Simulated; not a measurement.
Molecular dynamics on a 1×1×1 supercell (4 atoms) of Sr2HN (R-3m), relaxed with r2SCAN. Forces come from r2SCAN in a PAW code: Langevin thermostat and barostat (NPT), 200 K, steps of 1 fs. Classical nuclei, no spin polarisation; a few dozen steps show the first response, not equilibrium.

```yaml
crystal:
  lattice:
    - [1.9028355219, 1.0986026009, 6.3113332543]
    - [-1.9028355219, 1.0986026009, 6.3113332543]
    - [0.0, -2.1972052014, 6.3113332544]
  atoms:
    - { symbol: Sr, position: [0.761519001, 0.761519001, 0.761519001] }
    - { symbol: Sr, position: [0.238480999, 0.238480999, 0.238480999] }
    - { symbol: H, position: [0.0, 0.0, 0.0] }
    - { symbol: "N", position: [0.5, 0.5, 0.5] }
kpoints:
  mp_grid: { grid: [4, 4, 4] }
hamiltonian:
  xc: r2scan
scf:
  occupations: { method: fermi_dirac, width: 0.02 }
md:
  ensemble: npt_langevin
  temperature: 200
  timestep: 1.0
  n_steps: 40
  initial_velocities: maxwell_boltzmann
  seed: 3300
```

Command: `dft run input.yaml --threads 4 --pin off --max-ram 4608MiB --backend cpu --events-out ev --progress --plain --runs-dir out`. It took 3.6 min on 4 threads of Arm Neoverse N1, with other jobs on the host; peak host memory 0.63 GiB.

```tsv
step	t (fs)	T (K)	free energy F from step 0 (meV/atom)	kinetic energy (meV/atom)	pressure (GPa)	volume (Å³/atom)	largest force (eV/Å)
0	0	150	0.0	19.4	0.12	19.79	0.00
1	1	149	0.1	19.2	0.13	19.79	0.06
2	2	152	0.4	19.6	0.15	19.79	0.12
3	3	135	0.8	17.5	0.14	19.80	0.17
4	4	145	1.4	18.7	0.15	19.81	0.22
5	5	134	2.1	17.3	0.13	19.82	0.28
6	6	133	3.0	17.2	0.10	19.84	0.32
7	7	140	3.8	18.1	0.08	19.85	0.37
8	8	115	4.7	14.9	0.03	19.87	0.40
9	9	103	5.4	13.4	-0.03	19.90	0.43
10	10	96	6.1	12.4	-0.12	19.93	0.45
11	11	105	6.7	13.6	-0.21	19.97	0.46
12	12	108	7.3	14.0	-0.29	20.01	0.47
13	13	90	8.0	11.6	-0.39	20.05	0.48
14	14	86	8.5	11.1	-0.47	20.08	0.48
15	15	84	8.7	10.9	-0.53	20.11	0.48
16	16	81	8.7	10.4	-0.60	20.14	0.46
17	17	92	8.4	11.8	-0.65	20.16	0.44
18	18	112	8.0	14.5	-0.70	20.19	0.41
19	19	107	7.5	13.8	-0.76	20.21	0.37
20	20	126	7.1	16.2	-0.81	20.24	0.33
21	21	137	6.6	17.7	-0.84	20.25	0.29
22	22	152	6.3	19.6	-0.85	20.26	0.24
23	23	133	6.0	17.3	-0.89	20.27	0.21
24	24	140	6.0	18.0	-0.91	20.28	0.21
25	25	137	6.1	17.7	-0.91	20.28	0.21
26	26	132	6.3	17.1	-0.88	20.27	0.22
27	27	142	6.7	18.3	-0.83	20.26	0.23
28	28	145	7.1	18.7	-0.79	20.26	0.24
29	29	147	7.7	19.0	-0.77	20.25	0.26
30	30	146	8.3	18.9	-0.75	20.25	0.28
31	31	123	8.9	15.8	-0.75	20.25	0.29
32	32	126	9.4	16.3	-0.75	20.26	0.33
33	33	134	10.1	17.3	-0.76	20.27	0.36
34	34	132	10.8	17.1	-0.77	20.28	0.40
35	35	129	11.5	16.7	-0.80	20.29	0.43
36	36	151	12.2	19.5	-0.82	20.31	0.46
37	37	165	12.9	21.3	-0.85	20.32	0.49
38	38	164	13.5	21.2	-0.88	20.33	0.52
39	39	165	13.9	21.3	-0.91	20.35	0.53
40	40	160	14.2	20.7	-0.95	20.36	0.54
```

The temperature starts at 150 K, is lowest at step 16 (81 K, 16 fs) and ends at 160 K. The atoms start on their lattice sites with kinetic energy alone, so much of it first passes into potential energy. The first value is 3/4 of the setting, since velocities are drawn without the motion of the centre of mass and T is counted over all atoms.

Positions (Å) and forces (eV/Å) at step 40:
```
cell (Å): 1.921 1.109 6.371; -1.921 1.109 6.371; 0.000 -2.218 6.371
Sr   0.050  -0.051  14.575    -0.150   0.103   0.198
Sr  -0.062   0.052   4.558     0.245  -0.308   0.150
H    0.103  -0.091  -0.026    -0.096   0.055   0.169
N    0.009  -0.042   9.623     0.001   0.151  -0.517
```
